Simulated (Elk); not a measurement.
Band table of Ni

```
Ni
1.0
     2.44802    0.00000    0.00000
    -1.22401    2.12005    0.00000
     0.00000    0.00000    4.07281
Ni
2
Cartesian
  0.0000 1.4134 1.0182
  1.2240 0.7067 3.0546
```

Atom numbers follow the list: Ni1, Ni2.

The cell is the one relaxed in the Materials Project (mp-10257), not relaxed further here; entries there can be hypothetical.

Runs of this kind can end on a higher state of the open shell or of the magnetic order, so this needn't be the ground state of the method.

Level of theory: DFT, PBE, all-electron APW+lo, Dirac cores, scalar-relativistic bands in Elk 11.2.3 with local patches.

Numerical set-up: a Γ-centred 15×15×8 k mesh, Fermi–Dirac smearing of 0.0544 eV, R·Kmax = 8 on the mean sphere radius, lmax = 10, spin-polarised from start moments Ni1 up, Ni2 up, ending with a cell moment of 1.30 μB; no run of a second program bears this one out, and levels, gaps and moments can depend on Elk's basis and start.

Path points, in fractions of the reciprocal vectors: Γ (0.000, 0.000, 0.000), M (0.500, 0.000, 0.000), K (0.333, 0.333, 0.000), A (0.000, 0.000, 0.500), L (0.500, 0.000, 0.500), H (0.333, 0.333, 0.500). Levels in eV from the Fermi level, spin up; bands 7 to 22, counted from the lowest band of the run. The gap is zero.

```
# k(1/Å) point b7 b8 b9 b10 b11 b12 b13 b14 b15 b16 b17 b18 b19 b20 b21 b22
0.000 Γ -9.37 -5.10 -2.61 -2.45 -2.45 -2.18 -2.18 -1.67 -1.67 -0.73 -0.73 -0.68 5.52 23.79 25.49 25.49
0.099 - -9.33 -5.08 -2.63 -2.44 -2.43 -2.19 -2.17 -1.69 -1.68 -1.17 -0.73 -0.20 5.53 23.24 24.62 24.75
0.198 - -9.21 -5.00 -2.69 -2.40 -2.38 -2.22 -2.12 -1.79 -1.72 -1.53 -0.72 0.34 5.55 21.78 23.68 23.96
0.296 - -9.01 -4.88 -2.76 -2.36 -2.29 -2.25 -2.09 -2.04 -1.77 -1.68 -0.70 0.92 5.59 20.08 22.63 23.44
0.395 - -8.73 -4.73 -2.85 -2.44 -2.37 -2.20 -2.17 -1.93 -1.83 -1.75 -0.67 1.54 5.65 18.36 21.63 22.93
0.494 - -8.39 -4.55 -2.95 -2.76 -2.44 -2.10 -2.03 -1.90 -1.83 -1.80 -0.65 2.19 5.73 16.67 20.67 22.42
0.593 - -7.98 -4.38 -3.06 -3.04 -2.50 -1.98 -1.96 -1.91 -1.86 -1.66 -0.63 2.87 5.84 15.04 19.78 21.85
0.692 - -7.52 -4.25 -3.32 -3.09 -2.55 -2.06 -2.00 -1.78 -1.67 -1.49 -0.62 3.59 5.98 13.47 18.94 21.07
0.790 - -7.02 -4.18 -3.54 -3.11 -2.56 -2.14 -2.08 -1.58 -1.48 -1.32 -0.60 4.34 6.15 11.98 18.18 19.63
0.889 - -6.50 -4.19 -3.74 -3.09 -2.53 -2.21 -2.17 -1.33 -1.28 -1.14 -0.59 5.11 6.31 10.63 17.49 18.26
0.988 - -5.99 -4.24 -3.90 -3.04 -2.45 -2.28 -2.24 -1.09 -1.03 -0.97 -0.58 5.91 6.36 9.53 16.88 16.96
1.087 - -5.54 -4.32 -4.03 -2.96 -2.35 -2.33 -2.31 -0.92 -0.82 -0.66 -0.57 6.06 6.73 8.93 15.74 16.37
1.185 - -5.18 -4.40 -4.13 -2.84 -2.38 -2.36 -2.27 -0.78 -0.68 -0.56 -0.22 5.31 7.56 8.95 14.61 15.58
1.284 - -4.93 -4.47 -4.20 -2.69 -2.42 -2.41 -2.21 -0.68 -0.57 -0.57 0.30 4.38 8.35 9.30 13.59 14.55
1.383 - -4.77 -4.54 -4.24 -2.57 -2.44 -2.43 -2.18 -0.62 -0.56 -0.50 0.86 3.52 9.03 9.70 12.78 13.77
1.482 M -4.70 -4.58 -4.25 -2.52 -2.44 -2.44 -2.17 -0.60 -0.56 -0.48 1.16 3.11 9.33 9.89 12.44 13.45
1.577 - -4.68 -4.56 -4.25 -2.55 -2.45 -2.44 -2.16 -0.60 -0.57 -0.50 1.22 3.15 9.38 9.93 12.46 13.42
1.672 - -4.61 -4.50 -4.23 -2.65 -2.48 -2.45 -2.15 -0.61 -0.60 -0.57 1.40 3.25 9.52 10.04 12.52 13.19
1.767 - -4.50 -4.41 -4.20 -2.79 -2.52 -2.47 -2.13 -0.66 -0.63 -0.62 1.67 3.41 9.76 10.23 12.35 12.62
1.862 - -4.37 -4.28 -4.15 -2.95 -2.58 -2.49 -2.10 -0.77 -0.68 -0.65 2.02 3.61 10.09 10.48 11.13 12.76
1.957 - -4.22 -4.14 -4.11 -3.12 -2.63 -2.53 -2.07 -0.87 -0.72 -0.69 2.45 3.85 9.83 10.50 10.80 12.93
2.052 - -4.08 -4.07 -4.00 -3.28 -2.68 -2.57 -2.02 -0.95 -0.77 -0.73 2.92 4.12 8.53 10.98 11.16 13.11
2.147 - -4.04 -3.95 -3.87 -3.42 -2.71 -2.61 -1.97 -0.99 -0.80 -0.79 3.45 4.43 7.28 11.54 11.56 13.27
2.242 - -4.02 -3.85 -3.78 -3.53 -2.72 -2.65 -1.93 -0.99 -0.86 -0.81 4.01 4.78 6.10 11.91 12.15 13.27
2.337 K -4.01 -3.78 -3.78 -3.56 -2.69 -2.69 -1.92 -0.93 -0.93 -0.82 4.44 5.18 5.18 12.07 12.82 12.82
2.432 - -4.01 -3.86 -3.74 -3.56 -2.73 -2.64 -1.93 -1.01 -0.84 -0.81 3.77 5.50 5.64 11.86 11.99 13.55
2.528 - -4.02 -3.94 -3.72 -3.60 -2.75 -2.57 -1.98 -1.10 -0.80 -0.74 2.86 6.15 6.20 11.04 11.31 14.32
2.623 - -4.07 -4.02 -3.71 -3.67 -2.76 -2.48 -2.04 -1.19 -0.78 -0.66 2.02 6.69 7.00 10.08 10.67 15.15
2.718 - -4.29 -4.01 -3.72 -3.71 -2.75 -2.38 -2.12 -1.30 -0.76 -0.63 1.30 7.18 7.85 9.14 10.17 16.03
2.813 - -4.63 -3.99 -3.73 -3.71 -2.72 -2.28 -2.22 -1.40 -0.74 -0.65 0.69 7.43 8.23 8.76 10.05 16.95
2.908 - -5.07 -3.93 -3.73 -3.69 -2.68 -2.31 -2.18 -1.51 -0.72 -0.71 0.19 7.33 7.34 9.73 10.47 17.93
3.003 - -5.57 -3.86 -3.75 -3.63 -2.62 -2.40 -2.09 -1.62 -0.86 -0.69 -0.24 6.49 7.02 10.75 11.26 18.80
3.098 - -6.10 -3.81 -3.74 -3.54 -2.54 -2.47 -2.00 -1.73 -1.03 -0.68 -0.60 5.67 6.69 11.83 12.24 19.69
3.193 - -6.64 -3.91 -3.60 -3.44 -2.51 -2.44 -1.93 -1.84 -1.23 -0.90 -0.67 4.89 6.40 12.95 13.35 20.66
3.288 - -7.16 -4.04 -3.42 -3.32 -2.51 -2.34 -1.94 -1.86 -1.45 -1.17 -0.66 4.13 6.16 14.13 14.55 21.72
3.383 - -7.64 -4.21 -3.21 -3.19 -2.48 -2.23 -2.04 -1.80 -1.66 -1.41 -0.66 3.41 5.97 15.35 15.82 22.86
3.478 - -8.08 -4.39 -3.07 -2.97 -2.44 -2.13 -2.12 -1.86 -1.75 -1.62 -0.66 2.73 5.82 16.63 17.15 24.08
3.573 - -8.46 -4.58 -2.96 -2.69 -2.38 -2.21 -2.04 -2.00 -1.79 -1.71 -0.67 2.07 5.72 17.95 18.54 25.40
3.668 - -8.78 -4.75 -2.85 -2.37 -2.32 -2.28 -2.18 -1.94 -1.90 -1.67 -0.69 1.45 5.64 19.31 19.97 25.29
3.763 - -9.03 -4.90 -2.75 -2.35 -2.30 -2.26 -2.05 -2.04 -1.81 -1.63 -0.70 0.86 5.58 20.70 21.45 25.07
3.858 - -9.22 -5.01 -2.68 -2.40 -2.38 -2.22 -2.12 -1.76 -1.73 -1.51 -0.72 0.30 5.55 22.09 22.95 24.94
3.953 - -9.33 -5.08 -2.63 -2.44 -2.43 -2.19 -2.17 -1.69 -1.68 -1.15 -0.73 -0.22 5.53 23.30 24.44 25.04
4.048 Γ -9.37 -5.10 -2.61 -2.45 -2.45 -2.18 -2.18 -1.67 -1.67 -0.73 -0.73 -0.68 5.52 23.79 25.49 25.49
4.134 - -9.34 -5.12 -2.62 -2.46 -2.46 -2.19 -2.19 -1.66 -1.66 -0.81 -0.74 -0.74 5.71 23.79 25.52 25.52
4.220 - -9.25 -5.16 -2.64 -2.47 -2.47 -2.21 -2.21 -1.61 -1.61 -1.13 -0.74 -0.74 6.25 23.76 24.43 25.62
4.306 - -9.10 -5.25 -2.67 -2.49 -2.49 -2.24 -2.24 -1.55 -1.55 -1.55 -0.75 -0.75 7.04 22.87 23.90 25.78
4.391 - -8.89 -5.40 -2.71 -2.50 -2.50 -2.28 -2.28 -1.98 -1.47 -1.47 -0.77 -0.77 8.00 21.40 23.93 26.00
4.477 - -8.63 -5.62 -2.76 -2.52 -2.52 -2.35 -2.32 -2.32 -1.38 -1.38 -0.80 -0.80 9.08 19.90 24.00 25.87
4.563 - -8.32 -5.92 -2.82 -2.62 -2.52 -2.52 -2.36 -2.36 -1.29 -1.29 -0.84 -0.84 10.25 18.42 24.11 25.53
4.648 - -7.96 -6.30 -2.86 -2.79 -2.52 -2.52 -2.41 -2.41 -1.20 -1.20 -0.89 -0.89 11.49 16.96 24.25 25.21
4.734 - -7.56 -6.71 -2.90 -2.88 -2.50 -2.50 -2.45 -2.45 -1.11 -1.11 -0.96 -0.96 12.79 15.53 24.43 24.91
4.820 A -7.14 -7.14 -2.91 -2.91 -2.48 -2.48 -2.48 -2.48 -1.03 -1.03 -1.03 -1.03 14.14 14.14 24.65 24.65
4.919 - -7.11 -7.11 -2.92 -2.92 -2.48 -2.48 -2.46 -2.46 -1.03 -1.03 -1.02 -1.02 14.17 14.17 24.31 24.31
5.017 - -7.00 -7.00 -2.96 -2.96 -2.50 -2.50 -2.42 -2.42 -1.04 -1.04 -0.98 -0.98 14.26 14.26 23.30 23.30
5.116 - -6.83 -6.83 -3.02 -3.02 -2.52 -2.52 -2.34 -2.34 -1.05 -1.05 -0.93 -0.93 14.41 14.41 21.90 21.90
5.215 - -6.60 -6.60 -3.09 -3.09 -2.56 -2.56 -2.25 -2.25 -1.06 -1.06 -0.86 -0.86 14.61 14.61 20.35 20.35
5.314 - -6.32 -6.32 -3.16 -3.16 -2.60 -2.60 -2.13 -2.13 -1.07 -1.07 -0.77 -0.77 14.85 14.85 18.79 18.79
5.413 - -6.01 -6.01 -3.22 -3.22 -2.62 -2.62 -2.01 -2.01 -1.07 -1.07 -0.67 -0.67 15.09 15.09 17.31 17.31
5.511 - -5.69 -5.69 -3.28 -3.28 -2.60 -2.60 -1.88 -1.88 -1.06 -1.06 -0.55 -0.55 14.95 14.95 16.29 16.29
5.610 - -5.40 -5.40 -3.34 -3.34 -2.51 -2.51 -1.77 -1.77 -1.03 -1.03 -0.43 -0.43 13.85 13.85 16.35 16.35
5.709 - -5.17 -5.17 -3.40 -3.40 -2.31 -2.31 -1.69 -1.69 -0.97 -0.97 -0.28 -0.28 12.49 12.49 16.77 16.77
5.808 - -5.01 -5.01 -3.46 -3.46 -2.02 -2.02 -1.64 -1.64 -0.88 -0.88 -0.09 -0.09 11.17 11.17 17.28 17.28
5.907 - -4.92 -4.92 -3.52 -3.52 -1.70 -1.70 -1.61 -1.61 -0.78 -0.78 0.16 0.16 9.92 9.92 17.83 17.83
6.005 - -4.87 -4.87 -3.56 -3.56 -1.60 -1.60 -1.40 -1.40 -0.68 -0.68 0.50 0.50 8.80 8.80 18.40 18.40
6.104 - -4.86 -4.86 -3.60 -3.60 -1.60 -1.60 -1.20 -1.20 -0.60 -0.60 0.89 0.89 7.85 7.85 18.93 18.93
6.203 - -4.85 -4.85 -3.62 -3.62 -1.60 -1.60 -1.08 -1.08 -0.55 -0.55 1.23 1.23 7.19 7.19 18.82 18.82
6.302 L -4.85 -4.85 -3.63 -3.63 -1.60 -1.60 -1.05 -1.05 -0.52 -0.52 1.37 1.37 6.95 6.95 18.76 18.76
6.397 - -4.83 -4.83 -3.62 -3.62 -1.65 -1.65 -1.06 -1.06 -0.56 -0.56 1.49 1.49 6.96 6.96 18.07 18.07
6.492 - -4.76 -4.76 -3.58 -3.58 -1.79 -1.79 -1.13 -1.13 -0.63 -0.63 1.81 1.81 7.00 7.00 16.78 16.78
6.587 - -4.65 -4.65 -3.52 -3.52 -2.00 -2.00 -1.25 -1.25 -0.66 -0.66 2.26 2.26 7.06 7.06 15.38 15.38
6.682 - -4.51 -4.51 -3.45 -3.45 -2.24 -2.24 -1.39 -1.39 -0.67 -0.67 2.79 2.79 7.14 7.14 13.98 13.98
6.777 - -4.34 -4.34 -3.38 -3.37 -2.49 -2.49 -1.53 -1.53 -0.68 -0.68 3.38 3.38 7.24 7.24 12.63 12.63
6.872 - -4.16 -4.16 -3.32 -3.32 -2.70 -2.70 -1.65 -1.65 -0.68 -0.68 4.00 4.00 7.34 7.34 11.38 11.38
6.967 - -3.97 -3.97 -3.33 -3.33 -2.84 -2.84 -1.73 -1.73 -0.70 -0.70 4.64 4.64 7.40 7.40 10.29 10.29
7.062 - -3.78 -3.78 -3.44 -3.44 -2.88 -2.88 -1.78 -1.78 -0.70 -0.70 5.25 5.25 7.32 7.32 9.52 9.52
7.157 H -3.64 -3.64 -3.57 -3.57 -2.89 -2.89 -1.80 -1.80 -0.71 -0.71 5.58 5.58 7.15 7.15 9.28 9.28
7.252 - -3.77 -3.77 -3.45 -3.45 -2.88 -2.88 -1.79 -1.79 -0.70 -0.70 5.18 5.18 7.47 7.47 9.44 9.44
7.347 - -3.92 -3.92 -3.34 -3.34 -2.87 -2.87 -1.79 -1.79 -0.68 -0.68 4.37 4.37 8.17 8.17 9.84 9.84
7.442 - -4.06 -4.06 -3.28 -3.28 -2.85 -2.85 -1.80 -1.80 -0.64 -0.64 3.48 3.48 8.99 8.99 10.37 10.37
7.537 - -4.19 -4.19 -3.26 -3.26 -2.81 -2.81 -1.81 -1.81 -0.61 -0.61 2.63 2.63 9.87 9.87 11.02 11.02
7.633 - -4.32 -4.32 -3.25 -3.25 -2.80 -2.80 -1.82 -1.82 -0.59 -0.59 1.84 1.84 10.79 10.79 11.78 11.78
7.728 - -4.46 -4.46 -3.25 -3.25 -2.81 -2.81 -1.81 -1.81 -0.59 -0.59 1.14 1.14 11.76 11.76 12.64 12.64
7.823 - -4.63 -4.63 -3.25 -3.25 -2.84 -2.84 -1.78 -1.78 -0.62 -0.62 0.56 0.56 12.76 12.76 13.57 13.57
7.918 - -4.85 -4.85 -3.26 -3.26 -2.86 -2.86 -1.76 -1.76 -0.70 -0.70 0.10 0.10 13.79 13.79 14.55 14.55
8.013 - -5.11 -5.11 -3.27 -3.27 -2.84 -2.84 -1.76 -1.76 -0.82 -0.82 -0.22 -0.22 14.81 14.81 15.45 15.45
8.108 - -5.42 -5.42 -3.27 -3.27 -2.80 -2.80 -1.80 -1.80 -0.94 -0.94 -0.43 -0.43 15.45 15.45 16.23 16.23
8.203 - -5.75 -5.75 -3.24 -3.24 -2.75 -2.75 -1.89 -1.89 -1.03 -1.03 -0.57 -0.57 15.35 15.35 17.30 17.30
8.298 - -6.07 -6.07 -3.20 -3.20 -2.68 -2.68 -2.01 -2.01 -1.06 -1.06 -0.69 -0.69 15.09 15.09 18.49 18.49
8.393 - -6.37 -6.37 -3.14 -3.14 -2.62 -2.62 -2.14 -2.14 -1.07 -1.07 -0.78 -0.78 14.81 14.81 19.73 19.73
8.488 - -6.64 -6.64 -3.08 -3.08 -2.56 -2.56 -2.26 -2.26 -1.06 -1.06 -0.87 -0.87 14.58 14.58 21.00 21.00
8.583 - -6.85 -6.85 -3.02 -3.02 -2.52 -2.52 -2.35 -2.35 -1.05 -1.05 -0.93 -0.93 14.39 14.39 22.26 22.26
8.678 - -7.01 -7.01 -2.96 -2.96 -2.50 -2.50 -2.42 -2.42 -1.04 -1.04 -0.99 -0.99 14.25 14.25 23.45 23.45
8.773 - -7.11 -7.11 -2.92 -2.92 -2.48 -2.48 -2.46 -2.46 -1.03 -1.03 -1.02 -1.02 14.17 14.17 24.33 24.33
8.868 A -7.14 -7.14 -2.91 -2.91 -2.48 -2.48 -2.48 -2.48 -1.03 -1.03 -1.03 -1.03 14.14 14.14 24.65 24.65
```

The Elk run behind this (2 atoms in its input) took 8.8 min on one thread of Arm Neoverse N1. Launch command: `OMP_NUM_THREADS=1 elk`. The host was shared with other jobs, which can slow a run.
